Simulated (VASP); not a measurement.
# BaO: relaxation of cell and atoms with vdW-DF2

The system is BaO.

```
CELL_PARAMETERS angstrom
5.50000 0.00000 0.00000
0.00000 5.50000 0.00000
0.00000 0.00000 5.50000
ATOMIC_POSITIONS crystal
Ba 0.00000 0.00000 0.00000
Ba 0.00000 0.50000 0.50000
Ba 0.50000 0.00000 0.50000
Ba 0.50000 0.50000 0.00000
O 0.50000 0.00000 0.00000
O 0.00000 0.50000 0.00000
O 0.00000 0.00000 0.50000
O 0.50000 0.50000 0.50000
```

* Program: VASP 6.6.1
* Task: relaxation of cell and atoms
* Functional: vdW-DF2
* Potentials or basis: VASP PAW PBE potentials, release 64 (Ba_sv, O)
* Cutoff: 600 eV
* k mesh: 5 × 5 × 5
* Occupations: gaussian, width 0.05 eV
* Spin: no spin polarisation
* Further INCAR settings: ALGO = Normal; EDIFF = 1e-06; IBRION = 2; EDIFFG = -0.005; NSW = 60; ISIF = 3

| Quantity | Value |
| --- | --- |
| Relaxed volume | 23.19 Å³/atom |
| Relaxed cell | a = 5.703 Å, b = 5.703 Å, c = 5.703 Å, α = 90.00°, β = 90.00°, γ = 90.00° |
| Space group after relaxing (to 0.05 Å) | Fm-3m (No. 225) |
| Energy gained by relaxing | 61.5 meV/atom |
| Ionic steps | 3 |
| Pressure after relaxing | 0.0 GPa |
| Band gap on the k mesh | 2.28 eV |

The path:
```csv
step,energy change (eV),largest force (eV/Å),pressure (GPa),volume (Å³)
1,0.0000,0.0000,9.09,166.38
2,-0.3749,0.0000,-3.26,196.44
3,-0.4920,0.0000,0.02,185.51
```

Final structure:
```cif
data_structure
_symmetry_space_group_name_H-M 'P 1'
_symmetry_Int_Tables_number 1
_cell_length_a 5.7032
_cell_length_b 5.7032
_cell_length_c 5.7032
_cell_angle_alpha 90.000
_cell_angle_beta 90.000
_cell_angle_gamma 90.000
_cell_volume 185.51
loop_
_atom_site_label
_atom_site_type_symbol
_atom_site_fract_x
_atom_site_fract_y
_atom_site_fract_z
_atom_site_occupancy
Ba1 Ba 0.00000 0.00000 0.00000 1
Ba2 Ba 0.00000 0.50000 0.50000 1
Ba3 Ba 0.50000 0.00000 0.50000 1
Ba4 Ba 0.50000 0.50000 0.00000 1
O1 O 0.50000 0.00000 0.00000 1
O2 O 0.00000 0.50000 0.00000 1
O3 O 0.00000 0.00000 0.50000 1
O4 O 0.50000 0.50000 0.50000 1
```

Levels at points of the mesh, in eV from the valence-band top:
```csv
k point,band 28,band 29,band 30,band 31,band 32,band 33,band 34,band 35,band 36,band 37
"(0.00, 0.00, 0.00)",-0.04,-0.04,0.00,0.00,0.00,2.28,2.28,2.28,3.29,4.72
```

It took 11 min on 1 thread of Intel(R) Xeon(R) Platinum 8559C (Emerald Rapids), on a shared host, peak memory 0.87 GiB.

Caveat: the PAW data sets were made with another functional, which shifts forces and pressure a little; spin-orbit coupling is left out, which moves the levels of the heavy elements; an odd mesh through Γ misses points on the zone boundary, where band edges often lie; the volume moved by +11 % from the deposited cell, more than functionals usually miss.
